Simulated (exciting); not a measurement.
This exciting sodium run on SiC (Moissanite 3C) needs a look.

The input input.xml:

```xml
<input>
  <title>SiC</title>
  <structure speciespath="./" tshift="false">
    <crystal scale="1">
      <basevect>0.000000000000 4.117713225560 4.117713225560</basevect>
      <basevect>4.117713225560 0.000000000000 4.117713225560</basevect>
      <basevect>4.117713225560 4.117713225560 0.000000000000</basevect>
    </crystal>
    <species speciesfile="Si.xml" rmt="1.96">
      <atom coord="0.000000000000 0.000000000000 0.000000000000"/>
    </species>
    <species speciesfile="C.xml" rmt="1.42">
      <atom coord="0.750000000000 0.750000000000 0.750000000000"/>
    </species>
  </structure>
  <groundstate do="fromscratch" ngridk="7 7 7" rgkmax="6.5" gmaxvr="14" lmaxapw="10" lmaxmat="10" lmaxvr="8" stype="Gaussian" swidth="-0.00183747" nempty="28" ValenceRelativity="iora*" epsengy="1e-05" epspot="1e-05" maxscl="75" outputlevel="normal" vkloff="0.5 0.5 0.5">
    <libxc exchange="XC_GGA_X_OPTX" correlation="XC_GGA_C_LYP"/>
  </groundstate>
  <properties>
    <momentummatrix/>
    <dielmat intraband="false" scissor="0.036749" wmax="1" wgrid="200" swidth="0.004" tevout="true">
      <epscomp>1 1</epscomp>
      <epscomp>2 2</epscomp>
      <epscomp>3 3</epscomp>
    </dielmat>
  </properties>
</input>
```

Potentials or basis: all-electron LAPW+lo, shipped species files, valence relativity iora*.

Command:

```bash
$ OMP_NUM_THREADS=1 exciting_smp
```

Output:

```text
Error(checkinput): <dir>/@swidth too small or negative :  -0.1837470000E-02
```

Problem. What happened, and what is wrong with the input?

Solution. The input was rejected before any iteration. The input holds a flaw that was put in on purpose: negative smearing width (swidth = -0.00183747).

Cost: the exciting run behind this (2 atoms in its input) lasted 0.01 s of wall time on one thread of Arm Neoverse V1. The host was shared with other jobs, which can slow a run.
